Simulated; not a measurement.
Start of a relaxation, 1 SiH3 a cell, anchor, over a top O site (TiO2, P4_2/mnm (No. 136), (1 1 0) face):

```
CELL_PARAMETERS angstrom
5.90853 0.00000 0.00000
0.00000 6.51694 0.00000
0.00000 0.00000 24.31778
ATOMIC_POSITIONS crystal
O 0.00000 0.00000 0.32898
O 0.50000 0.00000 0.32898
Ti 0.00000 0.50000 0.38140
Ti 0.50000 0.50000 0.38140
Ti 0.25000 0.00000 0.38140
Ti 0.75000 0.00000 0.38140
O 0.25000 0.30438 0.38140
O 0.75000 0.30438 0.38140
O 0.25000 0.69562 0.38140
O 0.75000 0.69562 0.38140
O 0.00000 0.00000 0.43383
O 0.50000 0.00000 0.43383
O 0.00000 0.50000 0.45750
O 0.50000 0.50000 0.45750
Ti 0.00000 0.00000 0.50793
Ti 0.50000 0.00000 0.50793
Ti 0.25000 0.50000 0.51939
Ti 0.75000 0.50000 0.51939
O 0.25000 0.81159 0.52062
O 0.75000 0.81159 0.52062
O 0.25000 0.18841 0.52062
O 0.75000 0.18841 0.52062
O 0.00000 0.50000 0.56338
O 0.50000 0.50000 0.56338
Si 0.50000 0.50000 0.64892
H 0.71941 0.41883 0.66987
H 0.46783 0.71286 0.66987
H 0.31276 0.36831 0.66987
```

Method: DFT PBE+D3(BJ), scalar-relativistic, plane waves, PAW. Settings: cutoff 420 eV, Γ-centred mesh 3×3×1 on the computed 28-atom cell, Gaussian smearing of 0.05 eV; collinear spin. The cell repeats along c with a dipole correction in the vacuum.

Atoms 1, 2, 3, 4, 5, 6, 7, 8, 9, 10, 11, 12 (counted from 1) are held. The cell is fixed. Force threshold 0.04 eV/Å.

```csv
step,E − E_final (eV),largest force (eV/Å)
1,1.811,5.363
2,0.938,5.112
3,0.171,1.106
4,0.057,0.588
5,0.007,0.167
6,0.000,0.029
7,0.000,0.029
```

Q: What is the final structure?

A:
```xyz
28
Lattice="5.9085 0.0000 0.0000 0.0000 6.5169 0.0000 0.0000 0.0000 24.3178" Properties=species:S:1:pos:R:3 pbc="T T T"
O     0.0000    0.0000    8.0000
O     2.9543    0.0000    8.0000
Ti    0.0000    3.2585    9.2748
Ti    2.9543    3.2585    9.2748
Ti    1.4771    0.0000    9.2748
Ti    4.4314    0.0000    9.2748
O     1.4771    1.9836    9.2748
O     4.4314    1.9836    9.2748
O     1.4771    4.5333    9.2748
O     4.4314    4.5333    9.2748
O     0.0000    0.0000   10.5497
O     2.9543    0.0000   10.5497
O    -0.0009    3.2562   11.2036
O     2.9551    3.2568   11.2220
Ti    0.0005   -0.0001   12.3604
Ti    2.9544   -0.0031   12.3590
Ti    1.4201    3.2560   12.5657
Ti    4.4907    3.2562   12.5687
O     1.4854    5.2690   12.6957
O     4.4245    5.2697   12.6983
O     1.4837    1.2418   12.6973
O     4.4262    1.2416   12.6980
O     0.0023    3.2613   13.7279
O     2.9541    3.2538   13.8806
Si    2.9170    3.3985   15.5393
H     4.2113    2.9061   16.0914
H     2.7235    4.8367   15.9053
H     1.7831    2.5873   16.0691
```

The end is the local minimum or symmetric point that this start leads to. The slab is only 5.8 Å thick, so the energy isn't converged with thickness.

Cost: 1 run of about 38 core-minutes, on Arm Neoverse V2 (shared hosts).